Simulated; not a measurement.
Sensitivity of the gradients in KAuCl₄ to the input

Cell: an entry of the Crystallography Open Database (COD).

```
K Au Cl
1.0
     8.61900    0.00000    0.00000
     0.00000    6.35000    0.00000
    -1.21285    0.00000   12.10841
K Au Cl
4 4 16
Direct
  0.78687 0.45331 0.31727
  0.21313 0.95331 0.18273
  0.21313 0.54669 0.68273
  0.78687 0.04669 0.81727
  0.00000 0.50000 0.00000
  0.00000 0.00000 0.50000
  0.50000 0.50000 0.00000
  0.50000 0.00000 0.50000
  0.87162 0.79495 0.04868
  0.12838 0.29495 0.45132
  0.12838 0.20505 0.95132
  0.87162 0.70505 0.54868
  0.66787 0.24381 0.06909
  0.33213 0.74381 0.43091
  0.33213 0.75619 0.93091
  0.66787 0.25619 0.56909
  0.50661 0.65392 0.16987
  0.49339 0.15392 0.33013
  0.49339 0.34608 0.83013
  0.50661 0.84608 0.66987
  0.09697 0.45301 0.18017
  0.90303 0.95301 0.31983
  0.90303 0.54699 0.81983
  0.09697 0.04699 0.68017
```

Atoms are numbered from 1 in the order listed; like atoms form one site, named after its first atom.

Reference run. Level of theory: DFT, PBE, plane waves and PAW, scalar-relativistic, 420 eV cutoff, Γ-centred 4×5×3 k-points, Fermi–Dirac smearing 0.02 eV.

**Question.** The input is changed as follows: `hamiltonian.hubbard`: not typed → {sites: [{species: Au, l: d, u_eff: 2.0}], double_counting: fll}. What happens to V_zz (10²¹ V/m²) and η?

**Answer.** 

```csv
site,atom,V_zz reference,η reference,V_zz changed,η changed
K,1,-0.75,0.42,-0.75,0.43
Au5,5,-4.89,0.26,-3.09,0.39
Au7,7,-2.61,0.31,-0.99,0.84
Cl9,9,28.7,0.04,29.0,0.04
Cl13,13,28.5,0.05,28.8,0.05
Cl17,17,29.1,0.07,29.4,0.07
Cl21,21,28.2,0.07,28.5,0.07
```

The largest change of V_zz is on Au5, from -4.89 to -3.09. In per cent, |V_zz| changes by 0 on K, -62 to -37 on Au, +1 on Cl (all sites that start above 0.5). Where |V_zz| stays above 0.1, η moves most on Au7, from 0.31 to 0.84. SCF iterations: 7 and 10.

On the reference run: The largest force is 0.5 eV/Å, so the atoms aren't at the calculated equilibrium and relaxing them would move these values. Spin–orbit coupling is left out, which by the program's warning shifts gradients at and beside heavy atoms such as Au by some per cent, and by up to a factor of two.

Of two timed runs behind this (inputs of 24 atoms), the shorter took 3.1 min of wall time and the longer 3.8 min, on one thread of Arm Neoverse V2. Launch command: `dft run input.yaml --threads 1 --pin off --max-ram 3072MiB --backend cpu --events-out ev --progress --plain --runs-dir out`. The hosts were shared, and the program was a development build.
